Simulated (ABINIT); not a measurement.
Runs of ABINIT 10.8.3 (patched build) on HfN. Symmetry: Fm-3m, No. 225, cubic system. Conventional cell: a = 4.512 Å, b = 4.512 Å, c = 4.512 Å, α = 90.00°, β = 90.00°, γ = 90.00°. Around Hf (site symmetry m-3m) lie 6 N at 2.26 Å. Around N (site symmetry m-3m) lie 6 Hf at 2.26 Å. 

| task | level | potentials or basis | cell | k mesh | cutoff (eV) | cell freedom (optcell) | optimiser (ionmov) | cutoff smearing ecutsm (Ha) | force stop (Ha/bohr) | bands in the sums | gap on the mesh (eV) | pressure (GPa) | relaxed volume (Å³/atom) |
| --- | --- | --- | --- | --- | --- | --- | --- | --- | --- | --- | --- | --- | --- |
| single point | LDA | PseudoDojo NC SR LDA v0.4.1 standard | as given | 8 × 8 × 8 | 952 | - | - | - | - | - | none | -12.8 | - |
| relaxation of cell and atoms | PBEsol | PseudoDojo NC SR PBEsol v0.4.1 standard | relaxed | 8 × 8 × 8 | 1143 | 2 | 2 | 0.5 | 2e-05 | - | none | 0.0 | 11.38 |
| relaxation of cell and atoms | PBE | PseudoDojo NC SR PBE v0.4.1 standard | relaxed | 8 × 8 × 8 | 1143 | 2 | 2 | 0.5 | 2e-05 | - | none | 0.0 | (b) |
| optical spectrum | LDA | PseudoDojo NC SR LDA v0.4.1 standard | as given | 6 × 6 × 6, with 4 shifts | 952 | - | - | - | - | 14 | - | (a) | - |
| relaxation of cell and atoms | LDA | PseudoDojo NC SR LDA v0.4.1 standard | relaxed | 8 × 8 × 8 | 1143 | 2 | 2 | 0.5 | 2e-05 | - | none | 0.0 | 11.00 |

Alike in all rows: no spin polarisation; smearing fermi-dirac 0.05 eV.

Task: Estimate the missing entries.

Result: (a) -13.1; (b) 11.74.

Caveats: the intraband (Drude) term is left out (some runs); spectra need much finer meshes, so this one isn't converged (some runs).

A k mesh can miss the band edges, and the runs leave out spin-orbit coupling on Hf.

A gap of «none» marks a metal or a gap under the smearing width.

Not every run made on this cell is shown here.

Run times: 5 timed runs behind this (inputs of 2 atoms) took 21 s to 1.8 min of wall time each (median 28 s), on 1 to 4 threads or MPI ranks of various Arm Neoverse and Intel Xeon processors. Of these: LDA single point, 21 s on one thread; LDA cell relaxation, 27 s on 4 MPI ranks; PBEsol cell relaxation, 28 s on 4 MPI ranks; PBE cell relaxation, 1.8 min on one thread. Launch command of the longest: `abinit run.abi > log 2>&1`. The times give a sense of scale, and aren't a controlled comparison. The hosts were shared with other jobs, which can slow a run.
